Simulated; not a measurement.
BaC2:

```
Ba C
1.0
    -2.20352    2.20352    3.63449
     2.20352   -2.20352    3.63449
     2.20352    2.20352   -3.63449
Ba C
1 2
Cartesian
  0.0000 0.0000 0.0000
  0.0000 0.0000 3.0020
  0.0000 0.0000 4.2670
```

The cell comes from a database or a generator and needn't be the stable form of this composition.

Base run:

```yaml
Program: an electronic-structure code
Functional: PBEsol
Potentials_or_basis: built-in PAW
Cutoff: "420 eV (not typed: the program's choice for these potentials)"
k_mesh: 9 × 9 × 9
Occupations: fermi-dirac, width 0.05 eV
Spin: no spin polarisation
```

Its results: band gap on the k mesh 1.58 eV, indirect (least direct gap 2.30 eV); pressure -2.3 GPa; largest force 0.063 eV/Å.

Q: The run is repeated on the same cell with these changes: functional from PBEsol to LDA. What comes out?

A: Band gap on the k mesh 1.53 eV, indirect (least direct gap 2.25 eV); pressure -4.2 GPa; largest force 0.595 eV/Å.

LDA binds more tightly than PBEsol, so the same cell stands under less pressure.

Caveats: spin-orbit coupling is left out, which moves the levels of the heavy elements; the PAW data sets come from PBE, with cores solved anew for the run's functional, which leaves a small shift of forces and pressure; odd divisions of the mesh miss points on the zone boundary, where band edges often lie, so the gap on the mesh can be too wide (some runs).

A k mesh can miss the band edges.

Wall-clock times with 3 atoms in the input: PBEsol single point, 5.1 s; LDA band structure, 13 s. They ran on one thread of Intel Xeon at 2.3 GHz. Launch command: `dft run input.yaml --threads 1 --pin off --max-ram 3584MiB --backend cpu --events-out ev --progress --plain --runs-dir out`. This isn't a like-for-like benchmark. The hosts were shared, so the times are rough. The program was a development build.
